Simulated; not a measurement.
A 3-atom cell of CdCl2 started from a crystallographic database, relaxed with r2SCAN+rVV10 in a plane-wave code. Space group R-3m (No. 166), trigonal; conventional cell a = 3.833 Å, c = 17.462 Å, 24.68 Å³ an atom. Cd is surrounded by 6 Cl at 2.64 Å; Cl is surrounded by 3 Cd at 2.64 Å.

The axes x, y and z are those of this cell:
```xyz
3
Lattice="1.9164 1.1065 5.8205 -1.9164 1.1065 5.8205 0.0000 -2.2129 5.8205" Properties=species:S:1:pos:R:3 pbc="T T T"
Cd    0.0000    0.0000    0.0000
Cl    0.0000    0.0000    4.3851
Cl    0.0000    0.0000   13.0765
```

Unstrained: PBE gives an indirect gap of 3.519 eV, from F to Γ; the least direct gap is 3.728 eV at Γ. The r2SCAN gap is indirect, 4.163 eV (F to Γ), below the direct gap of 4.382 eV at Γ. HSE06 gives an indirect gap of 4.921 eV, from F to Γ; the least direct gap is 5.132 eV at Γ. Meshes: PBE 8×8×8, r2SCAN 8×8×8, HSE06 6×6×6. Strains are changes of length per length. After each strain the atoms were relaxed again with r2SCAN+rVV10 within the symmetry that the strain leaves, so tilts or polar shifts that break it weren't tested; points keep the names that they have in the unstrained zone. The values are computed, spin-unpolarised, and not measurements.

Task: Apply uniaxial +2.56 % along z, other directions held. How far does the gap move, against the unstrained cell?

Result: PBE: the gap goes from 3.519 to 3.577 eV (+0.058 eV). r2SCAN: the gap goes from 4.163 to 4.220 eV (+0.057 eV). HSE06: the gap goes from 4.921 to 4.979 eV (+0.058 eV).

Task: Estimate what isotropic -1.72 % on every length does to the gap.

Result: PBE: the gap goes from 3.519 to 3.568 eV (+0.049 eV). r2SCAN: the gap goes from 4.163 to 4.224 eV (+0.061 eV). HSE06: the gap goes from 4.921 to 4.969 eV (+0.048 eV); the edges go from F → Γ to Γ–S₀ (0.48) → Γ.

Spin-orbit coupling is left out.

Timing: 12 timed runs behind this (inputs of 3 atoms) took 2.6 s to 3.8 min of wall time each (median 9.8 s), on 2 to 4 threads of Arm Neoverse N1 or Intel Xeon Platinum 8488C (Sapphire Rapids). Among them: PBE single point (2 runs), 2.6 to 2.7 s each on 4 threads; PBE band structure, 3.8 s on 2 threads; r2SCAN single point (3 runs), 6.9 to 7.3 s each on 2 to 4 threads; r2SCAN+rVV10 relaxation, 55 s on 2 threads; HSE06 single point (3 runs), 2.4 to 3.8 min each on 2 to 4 threads. The times give a sense of scale, and aren't a controlled comparison. The hosts were shared, and the program was a development build.
